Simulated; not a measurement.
# BaGaGeH (P3m1): equation of state

How stiff is BaGaGeH in PBE, and what volume does it want? The cell is scaled to several volumes.

Program: an electronic-structure code. These are calculated values, not measurements. Logs are shortened: lines on timing, memory, paths and dates and some standing lists are left out, and cuts for length are marked.

## 1. The crystal as given

The structure is trigonal, space group P3m1 (No. 156). Conventional cell: a = 4.334 Å, b = 4.334 Å, c = 5.189 Å, α = 90.00°, β = 90.00°, γ = 120.00°. Ba (site symmetry 3m) is surrounded by 3 H at 2.59 Å. Ge (site symmetry 3m) has 3 Ga at 2.56 Å as nearest neighbours. Ga (site symmetry 3m) has 1 H at 1.71 Å as nearest neighbours. H (site symmetry 3m) has 1 Ga at 1.71 Å as nearest neighbours.

## 2. Single point, PBE, 19.84 Å³/atom (volume scaled by 0.94)

File input.yaml:

```yaml
crystal:
  lattice:
    - [4.2459180296, 0.0, 0.0]
    - [-2.1229590148, 3.6770728761, 0.0]
    - [0.0, 0.0, 5.0835621112]
  atoms:
    - { symbol: Ba, position: [0.0, 0.0, 0.0] }
    - { symbol: Ge, position: [0.3333333333, 0.6666666667, 0.4437] }
    - { symbol: Ga, position: [0.6666666667, 0.3333333333, 0.5432] }
    - { symbol: H, position: [0.6666666667, 0.3333333333, 0.873] }
hamiltonian:
  xc: pbe
  pseudopotentials: { kind: paw }
kpoints:
  mp_grid: { grid: [7, 7, 5] }
scf:
  occupations: { method: fermi_dirac, width: 0.05 }
output:
  forces: true
  stress: true
  eigenvalues: true
```

Potentials or basis: built-in PAW.

Run with:

```bash
$ dft run input.yaml --threads 2 --pin off --max-ram 5120MiB --backend cpu --events-out ev --progress --plain --runs-dir out
```

Output:

```text
Warning: RAYON_NUM_THREADS=2 ignored (pool sized by the plan → 2); use --threads N
Engine: dft, aarch64-unknown-linux-gnu
Pseudopotentials: kind: paw
Pseudopotential: Ba, paw, valence charge 10, recommended cutoff 420 eV (normal), Ba.paw
Pseudopotential: Ge, paw, valence charge 14, recommended cutoff 420 eV (normal), Ge.paw
Pseudopotential: Ga, paw, valence charge 13, recommended cutoff 420 eV (normal), Ga.paw
Pseudopotential: H, paw, valence charge 1, recommended cutoff 420 eV (normal), H.paw
Functional definition: PBE
  parameter kappa = 0.804
  parameter beta = 0.06672455060314922
  exchange = pbe_x(kappa = kappa, mu = beta*pi^2/3)
  correlation = pbe_c(beta = beta)
Crystal: 4 atoms, lattice volume = 79.367 Å³
Basis set: ecut = 420 eV, 1535 PW (Γ), exchange–correlation on 60×60×72 points (8 copies of the dense FFT grid, shifted against one another)
Bands: 23, of which v1, the nominal top of the filled ones, is band 19 counted from 1 (18 counted from 0)
Symmetry: 6 space group operations
Space group: P3m1 (ITA 156), of the structure as read, at distance tolerance 4.3e-5 Å
k-points: 32 of 245 (time reversal used)
Non-local potential: Ba, projectors of the file, l = 0: 3, l = 1: 2, l = 2: 2, l = 3: 2
Non-local potential: Ge, projectors of the file, l = 0: 2, l = 1: 2, l = 2: 3, l = 3: 1
Non-local potential: Ga, projectors of the file, l = 0: 2, l = 1: 2, l = 2: 3, l = 3: 1
Non-local potential: H, projectors of the file, l = 0: 2, l = 1: 1
PAW form: soft (Blöchl's): semilocal exchange-correlation on the pseudo side does not see the compensation charge
PAW one-centre angular grid: Ba, 194 points (default); XC on 64 Gauss nodes
PAW one-centre angular grid: Ge, 590 points (default); XC on 64 Gauss nodes
PAW one-centre angular grid: Ga, 590 points (default); XC on 64 Gauss nodes
PAW one-centre angular grid: H, 110 points (default); XC on 64 Gauss nodes
Initial density: superposition of atomic densities (neutral atoms: chi_scale 0, normalization atom), corrected by the library's trained network
Initial wavefunctions: pseudopotential atomic-orbital guess
Functional: x = pbe(κ = 0.804, μ = 0.2195149727645171), c = pbe(β = 0.06672455060314922)
SCF iter   1: F=—  HF=-14045.350422 eV  |F-HF|=—  |Δ(HF+E_count)|=         —  Δρ=1.80e-3  dr2=3.52e-3  ethr=1.77e-3  ⟨swp⟩=7.7  Hψ=3809  notcnv=0
preconditioner: auto → Resta (q_TF=auto, 2.413 Å⁻¹)  ε∞=3.2  [insulator: Δε(μ)=0.737 eV  Ē_g=16.955 eV  σ=0.050 eV  W_gap=1.00  n_scr=20 (ndim 8)  ℏωp=25.0 eV  f_vac=0.000  D(μ)=0.00/eV (n_scr^D=0)  ε∞_Penn≈3.2]
SCF iter   2: F=—  HF=-14045.348679 eV  |F-HF|=—  |Δ(HF+E_count)|=   1.74e-3  Δρ=1.17e-3  dr2=1.12e-3  ethr=9.25e-6  ⟨swp⟩=2.3  Hψ=1535  notcnv=0
SCF iter   3: F=—  HF=-14045.348677 eV  |F-HF|=—  |Δ(HF+E_count)|=   1.59e-6  Δρ=4.72e-4  dr2=2.11e-4  ethr=2.94e-6  ⟨swp⟩=2.0  Hψ=1305  notcnv=0
SCF iter   4: F=—  HF=-14045.348582 eV  |F-HF|=—  |Δ(HF+E_count)|=   9.48e-5  Δρ=1.39e-4  dr2=1.92e-5  ethr=5.54e-7  ⟨swp⟩=2.0  Hψ=1152  notcnv=0
SCF iter   5: F=—  HF=-14045.348597 eV  |F-HF|=—  |Δ(HF+E_count)|=   1.52e-5  Δρ=5.27e-5  dr2=2.14e-6  ethr=5.04e-8  ⟨swp⟩=2.0  Hψ=1312  notcnv=0
SCF iter   6: F=—  HF=-14045.348598 eV  |F-HF|=—  |Δ(HF+E_count)|=   4.14e-7  Δρ=2.11e-5  dr2=3.57e-7  ethr=5.64e-9  ⟨swp⟩=2.0  Hψ=1313  notcnv=0
SCF iter   7: F=-14045.348598 eV  HF=-14045.348598 eV  |F-HF|=3.09e-8  |Δ(HF+E_count)|=   5.73e-8  Δρ=6.64e-6  dr2=3.12e-8  ethr=2.63e-10  ⟨swp⟩=5.4  Hψ=3495  notcnv=0
SCF 1 converged in 7 iterations: F = -14045.348598 eV  dr2 = 3.12e-8
SCF converged after 7 iterations
Free energy (F): -14045.348598 eV
Harris-Foulkes:  -14045.348598 eV  (|F-HF|=3.09e-8)
Internal energy: -14045.348568 eV  (E = F + TS)
E sigma→0 (E₀):  -14045.348583 eV
Entropy (-TS):   -0.000030 eV (-0.008 meV/atom)
Fermi energy:    9.644253 eV
--- Per-component energies (eV) ---
  E_band       = -195.684729
  E_kinetic    = 413.451670
  E_local      = -5017.701943  (includes V_loc(G=0)·N_el)
  E_nonlocal   = 900.510105
  E_hartree    = 2270.015391
  E_xc         = -324.414373
  E_vxc        = -273.530797  (∫ρ·V_xc dr)
  E_paw        = -9233.800102  (= ΣΔE_a)
  E_vpaw       = -758.446753  (= ΣTr[D̂ρ^β])
  E_aug_tail   = -0.001023  (compensation charges beyond the density's cutoff)
  E_ewald      = -3053.408291
  E_smearing   = -0.000030  (= −TS)
  E_closure    = 0.000000  (closes the sum)
  Σ components = -14045.348598   (vs F -14045.348598, Δ=0.00e0)
--- Forces (eV/Å), atoms counted from 1 ---
  atom   1  Ba     0.00000000    -0.00000000    -0.06233287
  atom   2  Ge     0.00000000    -0.00000000    -0.03931157
  atom   3  Ga     0.00000000     0.00000000    -0.22873457
  atom   4  H      0.00000000    -0.00000000     0.33037644
  max |Σ_I F_I| component: 2.57e-6 eV/Å
--- Stress (GPa, compression-positive) ---
        5.329356       0.000000       0.000000
        0.000000       5.329356      -0.000000
        0.000000       0.000000       4.497242
  P = ⅓ Tr σ = 5.0520 GPa (50.520 kbar)
--- Band table (eV; the first three rows and the last of 32) ---
  k-point 0: bands = ["-17.8681", "-14.2427", "-14.2427", "-14.1794", "-14.1794", "-14.1673", "-5.3237", "-5.2477", "-5.2477", "-5.2004", "-5.2004", "-3.3510", "-2.8617", "-2.8617", "-0.7292", "4.8908", "8.3230", "8.8778", "8.8778", "10.1175", "12.9812", "12.9812", "13.7169"]
  k-point 1: bands = ["-17.8663", "-14.2427", "-14.2427", "-14.1795", "-14.1795", "-14.1672", "-5.3217", "-5.2471", "-5.2471", "-5.2014", "-5.2014", "-3.5342", "-2.8576", "-2.8576", "-0.3570", "4.4878", "8.5998", "9.0136", "9.0136", "10.2092", "12.1129", "12.1129", "12.8431"]
  k-point 2: bands = ["-17.8633", "-14.2427", "-14.2427", "-14.1796", "-14.1796", "-14.1671", "-5.3186", "-5.2461", "-5.2461", "-5.2030", "-5.2030", "-3.7738", "-2.8510", "-2.8510", "0.2683", "3.8069", "9.2121", "9.2965", "9.2965", "10.1041", "11.3811", "11.3811", "12.2814"]
  k-point 31: bands = ["-17.7943", "-14.2426", "-14.2411", "-14.1806", "-14.1790", "-14.1645", "-5.3028", "-5.2651", "-5.2309", "-5.2164", "-5.1991", "-3.5397", "-3.2726", "-3.2433", "1.3700", "2.6183", "6.0621", "6.9229", "8.7462", "12.9389", "13.0783", "13.3475", "13.9719"]
```

It took 3.7 s on 2 threads of Arm Neoverse V1, shared host; peak memory 0.36 GiB.

Results:

```
Free energy            : -14045.3486 eV
Pressure               : 5.1 GPa
Largest force          : 0.330 eV/Å
Band gap on the k mesh : 0.74 eV, indirect (least direct gap 0.81 eV)
```

Caveat: odd divisions of the mesh miss points on the zone boundary, where band edges often lie, so the gap on the mesh can be too wide; spin-orbit coupling is left out, which moves the levels of the heavy elements.

## 3. Single point, PBE, 20.26 Å³/atom (volume scaled by 0.96)

Edit input.yaml of step 2 so:

```diff
@@ -2,5 +2,5 @@
   lattice:
-    - [4.2459180296, 0.0, 0.0]
-    - [-2.1229590148, 3.6770728761, 0.0]
-    - [0.0, 0.0, 5.0835621112]
+    - [4.275819846, 0.0, 0.0]
+    - [-2.137909923, 3.7029686087, 0.0]
+    - [0.0, 0.0, 5.1193630239]
   atoms:
```

Potentials or basis: built-in PAW.

Run with:

```bash
$ dft run input.yaml --threads 2 --pin off --max-ram 5120MiB --backend cpu --events-out ev --progress --plain --runs-dir out
```

Run time: 3.7 s. Hardware: 2 threads of Arm Neoverse V1, shared host; peak memory 0.36 GiB.

The run converged. Its results:

```
Free energy            : -14045.3945 eV
Pressure               : 3.7 GPa
Largest force          : 0.277 eV/Å
Band gap on the k mesh : 0.71 eV, direct
```

Caveat: odd divisions of the mesh miss points on the zone boundary, where band edges often lie, so the gap on the mesh can be too wide; spin-orbit coupling is left out, which moves the levels of the heavy elements.

## 4. Single point, PBE, 20.69 Å³/atom (volume scaled by 0.98)

Edit input.yaml of step 3 so:

```diff
@@ -2,5 +2,5 @@
   lattice:
-    - [4.275819846, 0.0, 0.0]
-    - [-2.137909923, 3.7029686087, 0.0]
-    - [0.0, 0.0, 5.1193630239]
+    - [4.3053091906, 0.0, 0.0]
+    - [-2.1526545953, 3.7285071302, 0.0]
+    - [0.0, 0.0, 5.1546700915]
   atoms:
@@ -21 +21,5 @@
   eigenvalues: true
+  write_density: true
+  write_potential: true
+  elf: true
+  volumetric_format: npy
```

Run with:

```bash
$ dft run input.yaml --threads 2 --pin off --max-ram 5120MiB --backend cpu --events-out ev --progress --plain --runs-dir out
```

Run time: 5 s. Hardware: 2 threads of Arm Neoverse V1, shared host; peak memory 0.37 GiB.

Results (log left out):

- Free energy: -14045.4267 eV
- Pressure: 2.5 GPa
- Largest force: 0.227 eV/Å
- Band gap on the k mesh: 0.61 eV, direct

Caveat: odd divisions of the mesh miss points on the zone boundary, where band edges often lie, so the gap on the mesh can be too wide; spin-orbit coupling is left out, which moves the levels of the heavy elements.

## 5. Single point, PBE, 21.11 Å³/atom

Edit input.yaml of step 4 so:

```diff
@@ -2,5 +2,5 @@
   lattice:
-    - [4.3053091906, 0.0, 0.0]
-    - [-2.1526545953, 3.7285071302, 0.0]
-    - [0.0, 0.0, 5.1546700915]
+    - [4.3344, 0.0, 0.0]
+    - [-2.1672, 3.7537005102, 0.0]
+    - [0.0, 0.0, 5.1895]
   atoms:
```

Run with:

```bash
$ dft run input.yaml --threads 2 --pin off --max-ram 5120MiB --backend cpu --events-out ev --progress --plain --runs-dir out
```

Run time: 5.4 s. Hardware: 2 threads of Arm Neoverse V1, shared host; peak memory 0.38 GiB.

The run converged. Its results:

```yaml
Free_energy: -14045.4467 eV
Pressure: 1.4 GPa
Largest_force: 0.182 eV/Å
Band_gap_on_the_k_mesh: 0.53 eV, direct
```

Caveat: odd divisions of the mesh miss points on the zone boundary, where band edges often lie, so the gap on the mesh can be too wide; spin-orbit coupling is left out, which moves the levels of the heavy elements.

## 6. Single point, PBE, 21.53 Å³/atom (volume scaled by 1.02)

Edit input.yaml of step 5 so:

```diff
@@ -2,5 +2,5 @@
   lattice:
-    - [4.3344, 0.0, 0.0]
-    - [-2.1672, 3.7537005102, 0.0]
-    - [0.0, 0.0, 5.1895]
+    - [4.3631054723, 0.0, 0.0]
+    - [-2.1815527362, 3.7785601785, 0.0]
+    - [0.0, 0.0, 5.2238685513]
   atoms:
@@ -21,5 +21 @@
   eigenvalues: true
-  write_density: true
-  write_potential: true
-  elf: true
-  volumetric_format: npy
```

Potentials or basis: built-in PAW.

Run with:

```bash
$ dft run input.yaml --threads 2 --pin off --max-ram 5120MiB --backend cpu --events-out ev --progress --plain --runs-dir out
```

Output:

```text
Warning: RAYON_NUM_THREADS=2 ignored (pool sized by the plan → 2); use --threads N
Engine: dft, aarch64-unknown-linux-gnu
Pseudopotentials: kind: paw
Pseudopotential: Ba, paw, valence charge 10, recommended cutoff 420 eV (normal), Ba.paw
Pseudopotential: Ge, paw, valence charge 14, recommended cutoff 420 eV (normal), Ge.paw
Pseudopotential: Ga, paw, valence charge 13, recommended cutoff 420 eV (normal), Ga.paw
Pseudopotential: H, paw, valence charge 1, recommended cutoff 420 eV (normal), H.paw
Functional definition: PBE
  parameter kappa = 0.804
  parameter beta = 0.06672455060314922
  exchange = pbe_x(kappa = kappa, mu = beta*pi^2/3)
[... 50 lines left out ...]
  Σ components = -14045.455673   (vs F -14045.455673, Δ=0.00e0)
--- Forces (eV/Å), atoms counted from 1 ---
  atom   1  Ba     0.00000000     0.00000000    -0.05596988
  atom   2  Ge     0.00000000     0.00000000    -0.06373765
  atom   3  Ga     0.00000000    -0.00000000    -0.02072376
  atom   4  H     -0.00000000     0.00000000     0.14044436
  max |Σ_I F_I| component: 1.31e-5 eV/Å
--- Stress (GPa, compression-positive) ---
        0.312220      -0.000000       0.000000
       -0.000000       0.312220      -0.000000
        0.000000      -0.000000       0.496247
  P = ⅓ Tr σ = 0.3736 GPa (3.736 kbar)
--- Band table (eV; the first three rows and the last of 32) ---
  k-point 0: bands = ["-19.0093", "-15.1981", "-15.1981", "-15.1379", "-15.1379", "-15.1240", "-6.2070", "-6.1416", "-6.1416", "-6.1071", "-6.1071", "-4.4049", "-4.0317", "-4.0317", "-1.3055", "3.9788", "7.3587", "7.9944", "7.9944", "8.9046", "11.8824", "11.8824", "12.4834"]
  k-point 1: bands = ["-19.0082", "-15.1981", "-15.1981", "-15.1379", "-15.1379", "-15.1239", "-6.2056", "-6.1413", "-6.1413", "-6.1078", "-6.1078", "-4.5168", "-4.0289", "-4.0289", "-1.0364", "3.6165", "7.6013", "8.1161", "8.1161", "8.9815", "11.0874", "11.0874", "11.7196"]
  k-point 2: bands = ["-19.0064", "-15.1981", "-15.1981", "-15.1380", "-15.1380", "-15.1238", "-6.2034", "-6.1407", "-6.1407", "-6.1088", "-6.1088", "-4.6755", "-4.0242", "-4.0242", "-0.5680", "3.0228", "8.1666", "8.3652", "8.3652", "8.8224", "10.4162", "10.4162", "11.2663"]
  k-point 31: bands = ["-18.9589", "-15.1979", "-15.1969", "-15.1387", "-15.1378", "-15.1220", "-6.1909", "-6.1552", "-6.1310", "-6.1175", "-6.1047", "-4.5395", "-4.3432", "-4.3222", "0.6183", "1.8600", "5.1825", "6.0990", "7.8091", "11.7428", "11.8998", "12.1668", "12.8250"]
```

Wall time 4.2 s (2 threads of Arm Neoverse V1, shared host); peak memory 0.36 GiB.

Results:

* Free energy: -14045.4557 eV
* Pressure: 0.4 GPa
* Largest force: 0.140 eV/Å
* Band gap on the k mesh: 0.46 eV, direct

Caveat: odd divisions of the mesh miss points on the zone boundary, where band edges often lie, so the gap on the mesh can be too wide; spin-orbit coupling is left out, which moves the levels of the heavy elements.

## 7. Single point, PBE, 21.95 Å³/atom (volume scaled by 1.04)

Edit input.yaml of step 6 so:

```diff
@@ -2,5 +2,5 @@
   lattice:
-    - [4.3631054723, 0.0, 0.0]
-    - [-2.1815527362, 3.7785601785, 0.0]
-    - [0.0, 0.0, 5.2238685513]
+    - [4.3914381199, 0.0, 0.0]
+    - [-2.19571906, 3.803096971, 0.0]
+    - [0.0, 0.0, 5.2577907261]
   atoms:
```

Run with:

```bash
$ dft run input.yaml --threads 2 --pin off --max-ram 5120MiB --backend cpu --events-out ev --progress --plain --runs-dir out
```

Run time: 4.2 s. Hardware: 2 threads of Arm Neoverse V1, shared host; peak memory 0.37 GiB.

The run converged. Its results:

| Item | Value |
| --- | --- |
| Free energy | -14045.4549 eV |
| Pressure | -0.5 GPa |
| Largest force | 0.103 eV/Å |
| Band gap on the k mesh | 0.40 eV, direct |

Caveat: odd divisions of the mesh miss points on the zone boundary, where band edges often lie, so the gap on the mesh can be too wide; spin-orbit coupling is left out, which moves the levels of the heavy elements.

## 8. Single point, PBE, 22.37 Å³/atom (volume scaled by 1.06)

Edit input.yaml of step 7 so:

```diff
@@ -2,5 +2,5 @@
   lattice:
-    - [4.3914381199, 0.0, 0.0]
-    - [-2.19571906, 3.803096971, 0.0]
-    - [0.0, 0.0, 5.2577907261]
+    - [4.4194098175, 0.0, 0.0]
+    - [-2.2097049088, 3.8273211717, 0.0]
+    - [0.0, 0.0, 5.291280742]
   atoms:
```

Run with:

```bash
$ dft run input.yaml --threads 2 --pin off --max-ram 5120MiB --backend cpu --events-out ev --progress --plain --runs-dir out
```

It took 4.3 s on 2 threads of Arm Neoverse V1, shared host; peak memory 0.37 GiB.

Results (log left out):

```
Free energy            : -14045.4453 eV
Pressure               : -1.3 GPa
Largest force          : 0.073 eV/Å
Band gap on the k mesh : 0.34 eV, direct
```

Caveat: odd divisions of the mesh miss points on the zone boundary, where band edges often lie, so the gap on the mesh can be too wide; spin-orbit coupling is left out, which moves the levels of the heavy elements.

## 9. Equation of state, PBE

Potentials or basis: built-in PAW.

No new run: the results of the series are fitted here.

Results:

| Quantity | Value |
| --- | --- |
| Equilibrium volume | 21.70 Å³/atom |
| Bulk modulus at fixed shape and positions | 46 GPa |
| Pressure derivative of the bulk modulus | 4.7 |

Energy against volume, from the lowest point:
| volume (Å³/atom) | energy (meV/atom) |
| --- | --- |
| 19.842 | 26.77 |
| 20.264 | 15.30 |
| 20.686 | 7.24 |
| 21.108 | 2.25 |
| 21.531 | 0.00 |
| 21.953 | 0.20 |
| 22.375 | 2.59 |

Caveat: the cell was scaled at fixed shape and fractional positions, which overstates the stiffness of a crystal with free parameters, most of all of layers and chains. Spin-orbit coupling is left out, which matters for the levels of Ba.
